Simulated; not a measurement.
# ZnNi: changes ranked by their effect on the pressure

```xyz
2
Lattice="2.8891 0.0000 0.0000 0.0000 2.8891 0.0000 0.0000 0.0000 2.8891" Properties=species:S:1:pos:R:3 pbc="T T T"
Zn    1.4446    1.4446    1.4446
Ni    0.0000    0.0000    0.0000
```

Atoms are numbered in the order listed.

Structure from Materials Project entry mp-1486 (possibly hypothetical), not relaxed further.

Spin polarisation is left out, and whether a magnetic state lies lower isn't shown here.

The calculation used an electronic-structure code, DFT, r2SCAN, all-electron LAPW, scalar-relativistic.

Sampling and basis: a Γ-centred 13×13×13 k mesh, Fermi–Dirac smearing of 0.08 eV, basis error target 1 meV/atom, no spin polarisation.

In this reference run the pressure is -6.4 GPa (positive in compression). Each change below is made alone, on the same k mesh, with fractional coordinates held unless an atom is moved; x, y and z are the Cartesian axes.

(1) One change shifts the pressure by -1.1 GPa. Which?
A. functional lda
B. volume scaled by 0.98
C. volume scaled by 1.02
D. functional pbesol
E. functional pbe
F. no relativity

Answers

(1) D. The others give: no relativity, +3.7 GPa; volume scaled by 1.02, -2.6 GPa; functional lda, -7.0 GPa; volume scaled by 0.98, +2.9 GPa; functional pbe, +6.7 GPa.

Timing: 7 timed runs behind this (inputs of 2 atoms) took 18 to 32 s of wall time each (median 21 s), on one thread of AMD EPYC 7R43 (Zen 3), where recorded. Some hosts were shared, so the times are rough. The program was a development build.
